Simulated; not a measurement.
Space group Pm-3m (No. 221). a = 3.916 Å, b = 3.916 Å, c = 3.916 Å, α = 90.00°, β = 90.00°, γ = 90.00°
| atom | site | symmetry | x | y | z |
| --- | --- | --- | --- | --- | --- |
| Na | 1a | m-3m | 0.0000 | 0.0000 | 0.0000 |
| W | 1b | m-3m | 0.5000 | 0.5000 | 0.5000 |
| O | 3c | 4/mm.m | 0.5000 | 0.5000 | 0.0000 |

Equation of state of this NaWO3 structure (not necessarily the ground state), with shape and atoms relaxed at each volume where symmetry leaves them free. It has no gap at any of these volumes. Method: DFT PBE+U, scalar-relativistic, plane waves, PAW.

Settings: cutoff 420 eV, Γ-centred mesh 10×10×10 on the computed 5-atom cell, Gaussian smearing of 0.10 eV; U_eff W 6.20 eV on the d shells (Löwdin-orthogonalised atomic orbitals); no spin polarisation.

```tsv
V (Å³/atom)	E − E(largest V) (meV/atom)	P (GPa)
10.571	75.03	34.92
10.932	9.22	23.92
11.292	-33.80	14.61
11.653	-57.48	6.70
12.013	-64.79	0.00
12.373	-58.17	-5.69
12.734	-39.80	-10.51
13.214	0.00	-15.80
```

Problem. Fit a third-order Birch–Murnaghan equation to E(V).

Solution. V0 = 12.01 Å³/atom, B0 = 205 GPa, B0' = 4.5.

Spin-orbit coupling is left out, which matters for the bands of heavy elements. Spin polarisation was left out, and a magnetic state may lie lower.

Symmetry holds off the tilts and polar distortions that many cubic perovskites undergo.

Wall times with 5 atoms in the input, where recorded: PBE+U single point (7 runs), 8.2 to 8.7 s each; PBE+U cell relaxation, 21 s. They ran on one thread (processor not recorded). This isn't a like-for-like benchmark. The program was a development build.
